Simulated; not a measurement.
The cell is COD entry 9008681, as deposited and not checked against the literature; nothing was relaxed.

An input for NaI and the output that it gave: DFT, PBE, PAW with the program's default frozen-core files, scalar-relativistic.

```yaml
crystal:
  lattice:
    - [0.0, 3.2364, 3.2364]
    - [3.2364, 0.0, 3.2364]
    - [3.2364, 3.2364, 0.0]
  atoms:
    - { symbol: Na, position: [0.0, 0.0, 0.0] }
    - { symbol: I, position: [0.5, 0.5, 0.5] }
kpoints:
  mp_grid: { grid: [8, 8, 8] }
  band_path:
    path:
      - [0.0, 0.0, 0.0]
      - [0.5, 0.0, 0.5]
      - [0.625, 0.25, 0.625]
      - [0.375, 0.375, 0.75]
      - [0.0, 0.0, 0.0]
      - [0.5, 0.5, 0.5]
      - [0.5, 0.25, 0.75]
      - [0.5, 0.0, 0.5]
    npoints: 8
scf:
  occupations: { method: fermi_dirac, width: 0.02 }
hamiltonian:
  xc: pbe
  pseudopotentials: { kind: paw }
output:
  forces: true
  stress: true
  eigenvalues: true
  efg: { contact_densities: true }
  populations: true
  bader: true
  dos: { projected: true, de: 0.2, e_range: [-14, 8] }
```

What the program printed:

```
I: output.efg is read without spin–orbit coupling, which moves field gradients at and beside such atoms by some per cent and up to a factor of two; PAW files take it under magnetization.noncollinear and magnetization.spin_orbit
Engine: dft
Pseudopotentials: kind: paw
Pseudopotential: Na, paw, valence charge 9, recommended cutoff 420 eV (normal)
Pseudopotential: I, paw, valence charge 17, recommended cutoff 420 eV (normal)
Functional definition: PBE
  parameter kappa = 0.804
  parameter beta = 0.06672455060314922
  exchange = pbe_x(kappa = kappa, mu = beta*pi^2/3)
  correlation = pbe_c(beta = beta)
Crystal: 2 atoms, lattice volume = 67.798 Å³
Basis set: ecut = 420 eV, 1363 PW (Γ), exchange–correlation on 64×64×64 points (8 copies of the dense FFT grid, shifted against one another)
Bands: 17, of which v1, the nominal top of the filled ones, is band 13 counted from 1 (12 counted from 0)
Symmetry: 48 space group operations
Space group: Fm-3m (ITA 225), of the structure as read, at distance tolerance 4.1e-5 Å
k-points: 29 of 512
Non-local potential: Na, projectors of the file, l = 0: 3, l = 1: 2, l = 2: 1
Non-local potential: I, projectors of the file, l = 0: 2, l = 1: 2, l = 2: 2, l = 3: 2
PAW form: soft (Blöchl's): semilocal exchange-correlation on the pseudo side does not see the compensation charge
PAW one-centre angular grid: Na, 110 points (default); XC on 64 Gauss nodes
PAW one-centre angular grid: I, 590 points (default); XC on 64 Gauss nodes
Initial density: superposition of atomic densities (neutral atoms: chi_scale 0, normalization atom), corrected by the library's trained network
Initial wavefunctions: pseudopotential atomic-orbital guess
Functional: x = pbe(κ = 0.804, μ = 0.2195149727645171), c = pbe(β = 0.06672455060314922)
SCF iter   1: F=—  HF=-9001.882758 eV  |F-HF|=—  |Δ(HF+E_count)|=         —  Δρ=5.27e-4  dr2=4.08e-4  ethr=1.77e-3  ⟨swp⟩=6.2  Hψ=2694  notcnv=0
preconditioner: auto → none  [insulator: Δε(μ)=3.642 eV  Ē_g=10.593 eV  σ=0.020 eV  W_gap=1.00  n_scr=14 (ndim 8)  ℏωp=12.8 eV  f_vac=0.068  D(μ)=0.00/eV (n_scr^D=0)  ε∞_Penn≈2.4]
SCF iter   2: F=—  HF=-9001.883012 eV  |F-HF|=—  |Δ(HF+E_count)|=   2.53e-4  Δρ=7.85e-4  dr2=1.01e-3  ethr=1.57e-6  ⟨swp⟩=3.1  Hψ=1318  notcnv=0
SCF iter   3: F=—  HF=-9001.882775 eV  |F-HF|=—  |Δ(HF+E_count)|=   2.36e-4  Δρ=4.77e-4  dr2=3.72e-4  ethr=1.57e-6  ⟨swp⟩=2.0  Hψ=598  notcnv=0
SCF iter   4: F=—  HF=-9001.882691 eV  |F-HF|=—  |Δ(HF+E_count)|=   8.41e-5  Δρ=2.77e-4  dr2=1.24e-4  ethr=1.43e-6  ⟨swp⟩=1.0  Hψ=493  notcnv=0
SCF iter   5: F=—  HF=-9001.882678 eV  |F-HF|=—  |Δ(HF+E_count)|=   1.38e-5  Δρ=9.12e-5  dr2=1.08e-5  ethr=4.76e-7  ⟨swp⟩=2.0  Hψ=788  notcnv=0
SCF iter   6: F=—  HF=-9001.882739 eV  |F-HF|=—  |Δ(HF+E_count)|=   6.13e-5  Δρ=2.18e-4  dr2=7.87e-5  ethr=4.15e-8  ⟨swp⟩=2.3  Hψ=918  notcnv=0
SCF iter   7: F=—  HF=-9001.882721 eV  |F-HF|=—  |Δ(HF+E_count)|=   1.77e-5  Δρ=1.39e-4  dr2=3.21e-5  ethr=4.15e-8  ⟨swp⟩=2.0  Hψ=614  notcnv=0
SCF iter   8: F=—  HF=-9001.882710 eV  |F-HF|=—  |Δ(HF+E_count)|=   1.07e-5  Δρ=3.99e-5  dr2=2.54e-6  ethr=4.15e-8  ⟨swp⟩=3.0  Hψ=785  notcnv=0
SCF iter   9: F=—  HF=-9001.882710 eV  |F-HF|=—  |Δ(HF+E_count)|=   4.19e-7  Δρ=3.04e-5  dr2=1.53e-6  ethr=9.76e-9  ⟨swp⟩=1.0  Hψ=493  notcnv=0
SCF iter  10: F=-9001.882709 eV  HF=-9001.882709 eV  |F-HF|=5.46e-11  |Δ(HF+E_count)|=   5.16e-7  Δρ=5.58e-7  dr2=1.08e-10  ethr=3.85e-10  ⟨swp⟩=3.8  Hψ=2173  notcnv=0
SCF 1 converged in 10 iterations: F = -9001.882709 eV  dr2 = 1.08e-10
  greatest PAW one-centre occupation: 0.999 electrons in one spin orbital (limit 2), on the Na atom at site 0 (counted from 0), in its partial waves of l = 0
NSCF: frozen V_eff on 57 k-points
SCF converged after 10 iterations
Free energy (F): -9001.882709 eV
Harris-Foulkes:  -9001.882709 eV  (|F-HF|=5.46e-11)
Internal energy: -9001.882709 eV  (E = F + TS)
E sigma→0 (E₀):  -9001.882709 eV
Fermi energy:    4.872039 eV
--- Per-component energies (eV) ---
  E_band       = -614.426251
  E_kinetic    = 309.812773
  E_local      = -3350.228584  (includes V_loc(G=0)·N_el)
  E_nonlocal   = 24.968466
  E_hartree    = 1519.068568
  E_xc         = -167.305148
  E_vxc        = -179.043740  (∫ρ·V_xc dr)
  E_paw        = -5080.348625  (= ΣΔE_a)
  E_vpaw       = -458.072007  (= ΣTr[D̂ρ^β])
  E_aug_tail   = -0.000041  (compensation charges beyond the density's cutoff)
  E_ewald      = -2257.850118
  E_smearing   = -0.000000  (= −TS)
  E_closure    = -0.000000  (closes the sum)
  Σ components = -9001.882709   (vs F -9001.882709, Δ=0.00e0)
--- Forces (eV/Å), atoms counted from 1 ---
  atom   1  Na    -0.00000000    -0.00000000    -0.00000000
  atom   2  I      0.00000000    -0.00000000    -0.00000000
  max |Σ_I F_I| component: 7.94e-29 eV/Å
--- Stress (GPa, compression-positive) ---
        0.418141       0.000000      -0.000000
       -0.000000       0.418141      -0.000000
       -0.000000      -0.000000       0.418141
  P = ⅓ Tr σ = 0.4181 GPa (4.181 kbar)
--- PAW observables at the nuclei: V_zz in 10²¹ V/m², potentials from the cell's mean, atoms counted from 1 ---
  atom   1  Na V_zz =    -0.000000   η = 0.0000   by run symmetry: forbidden
            electrostatic potential = -976.212838 V   contact ρ = 5904.316699 e/Å³
  atom   2  I  V_zz =    -0.000000   η = 0.0000   by run symmetry: forbidden
            electrostatic potential = -8885.100122 V   contact ρ = 1603914.271479 e/Å³
--- Band table (eV; the first three rows and the last of 29) ---
  k-point 0: bands = ["-47.4897", "-40.0185", "-40.0185", "-40.0150", "-40.0150", "-40.0150", "-19.4034", "-19.4034", "-19.4034", "-7.9835", "3.0331", "3.0331", "3.0331", "6.6773", "10.9946", "10.9946", "10.9946"]
  k-point 1: bands = ["-47.4897", "-40.0184", "-40.0184", "-40.0150", "-40.0150", "-40.0150", "-19.4041", "-19.4034", "-19.4034", "-7.9407", "2.5735", "2.9888", "2.9888", "7.1964", "10.6222", "11.1457", "11.1457"]
  k-point 2: bands = ["-47.4896", "-40.0184", "-40.0184", "-40.0150", "-40.0149", "-40.0149", "-19.4060", "-19.4035", "-19.4035", "-7.8335", "1.7444", "2.8866", "2.8866", "7.9639", "10.5506", "11.0268", "11.0268"]
  k-point 28: bands = ["-47.4896", "-40.0184", "-40.0184", "-40.0149", "-40.0149", "-40.0148", "-19.4062", "-19.4062", "-19.4052", "-7.5857", "1.6287", "1.6287", "2.1030", "8.8651", "10.5310", "10.5310", "10.9568"]
--- Löwdin populations: 2 sites ---
  site symbol       q [e]
     0     Na      8.3660
     1      I     17.5936
  spilling = 0.001555 (of n_electrons = 26.000000)
--- Bader charges: 2 sites ---
  site symbol  charge [e]  shift [e]
     0     Na      0.8524     0.0000
     1      I     -0.8524     0.0000
  estimated error of the sums over rays = 5.6e-5 e
```

The run behind this (2 atoms in its input) took 11 s of wall time on one thread (processor not recorded). The program was a development build.
